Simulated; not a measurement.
# MgSe: the effect of functional

The system is MgSe.

```
Se Mg
1.0
     0.00000    2.98859    2.98859
     2.98859    0.00000    2.98859
     2.98859    2.98859    0.00000
Se Mg
1 1
Direct
  0.75000 0.75000 0.75000
  0.00000 0.00000 0.00000
```

The cell comes from a database or a generator and needn't be the stable form of this composition.

The cell isn't the ideal one: volume scaled by 1.02.

Alike in all runs:

```yaml
Program: an electronic-structure code
Task: single point
Potentials_or_basis: built-in PAW
k_mesh: 8 × 8 × 8
Occupations: fermi-dirac, width 0.05 eV
Spin: no spin polarisation
```

| functional | cutoff | gap on the mesh (eV) | pressure (GPa) |
| --- | --- | --- | --- |
| LDA | 420 eV (not typed: the program's choice for these potentials) | 2.32 | -2.4 |
| PBEsol | 420 eV (not typed: the program's choice for these potentials) | ? | ? |
| r2SCAN | 500 eV (not typed: the program's choice for these potentials) | 3.26 | -0.7 |

What does the run with functional PBEsol give?

gap on the mesh 2.44 eV; pressure -0.9 GPa.

Caveats: the PAW data sets come from PBE, with cores solved anew for the run's functional, which leaves a small shift of forces and pressure.

Wall-clock times with 2 atoms in the input: PBEsol single point, 1.6 s; LDA single point, 2.2 s; r2SCAN single point, 3.7 s. They ran on 2 threads of Intel Xeon at 2.7 GHz. This isn't a like-for-like benchmark. The hosts were shared, so the times are rough. The program was a development build.
